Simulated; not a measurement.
Does relaxation matter for the field gradients of K2PbS2O8?

Start: a structure deposited in the COD.

Space group R-3m:H (No. 166); a = 5.4764, c = 20.6012 Å, γ = 120.00°.

```csv
site,Wyckoff,site symmetry,x,y,z
K,6c,3m,0.0000,0.0000,0.7960
Pb,3a,-3m,0.0000,0.0000,0.0000
S,6c,3m,0.0000,0.0000,0.5960
O6,6c,3m,0.0000,0.0000,0.6650
O8,18h,.m,0.1550,0.8450,0.5620
```

One atom of each set is listed; the run and its k-mesh use a cell of 13 atoms with edges of 7.56, 7.56, 7.56 Å.

Computed with an electronic-structure code: DFT, PBE, plane waves and PAW, scalar-relativistic, 420 eV cutoff, Γ-centred 5×5×5 k-points, Fermi–Dirac smearing 0.02 eV.

The largest force at the start is 11 eV/Å. Relaxing the ions at fixed cell moves them by 0.219 Å at most (atom 12, O) and 0.154 Å rms. End positions:

K (0.0000, 0.0000, 0.7985)
Pb (0.0000, 0.0000, 0.0000)
S (0.0000, 0.0000, 0.5971)
O6 (0.0000, 0.0000, 0.6692)
O8 (0.1487, 0.8513, 0.5722)

```json
{"site": "K", "moved (Å)": "0.051", "first shell before": "10 O at 2.66–2.79 Å", "first shell after": "10 O at 2.66–2.85 Å", "V_zz before (10²¹ V/m²)": "1.25", "η before": "0.00"}
{"site": "Pb", "moved (Å)": "0.000", "first shell before": "12 O at 2.74–3.16 Å", "first shell after": "6 O at 2.62 Å", "V_zz before (10²¹ V/m²)": "-25.2", "η before": "0.00"}
{"site": "S", "moved (Å)": "0.023", "first shell before": "4 O at 1.42–1.63 Å", "first shell after": "4 O at 1.48–1.50 Å", "V_zz before (10²¹ V/m²)": "-2.23", "η before": "0.00"}
{"site": "O6", "moved (Å)": "0.086", "first shell before": "1 S at 1.42 Å", "first shell after": "1 S at 1.48 Å", "V_zz before (10²¹ V/m²)": "10.43", "η before": "0.00"}
{"site": "O8", "moved (Å)": "0.219", "first shell before": "1 S at 1.63 Å", "first shell after": "1 S at 1.50 Å", "V_zz before (10²¹ V/m²)": "17.27", "η before": "0.11"}
```

Problem. What are V_zz and η after the relaxation?

Solution. 

| site | V_zz after | η after | change of V_zz |
| --- | --- | --- | --- |
| K | -0.44 | 0.00 | -1.69 |
| Pb | -17.31 | 0.00 | +7.87 |
| S | -0.68 | 0.00 | +1.55 |
| O6 | 13.06 | 0.00 | +2.63 |
| O8 | 13.24 | 0.10 | -4.03 |

The largest change of V_zz is on Pb, from -25.2 to -17.31. In per cent, |V_zz| changes by -31 on Pb, -69 on S, -23 to +25 on O (all sites that start above 0.5, bar those whose gradient vanishes or changes sign or whose main axis turns by over 40°). V_zz changes sign on K (same axis). Forces this large mark an entry whose positions are poorly determined or wrongly transcribed.

Spin–orbit coupling is left out, which by the program's warning shifts gradients at and beside heavy atoms such as Pb by some per cent, and by up to a factor of two.
Before: At this cell the principal stresses reach 6 GPa in size with PBE, which can matter for small gradients. The database positions are far from the calculated equilibrium, so these values describe the entry as written and may be far from the real compound's.
After: The database positions were far from equilibrium, so the relaxed structure may not be the compound's real one.

Time and hardware: of two timed runs behind this (inputs of 13 atoms), the shorter took 19 s of wall time and the longer 55 s, on one thread of Arm Neoverse V2. Launch command: `dft run input.yaml --threads 1 --pin off --max-ram 2560MiB --backend cpu --events-out ev --progress --plain --runs-dir out`. The hosts were shared, and the program was a development build.
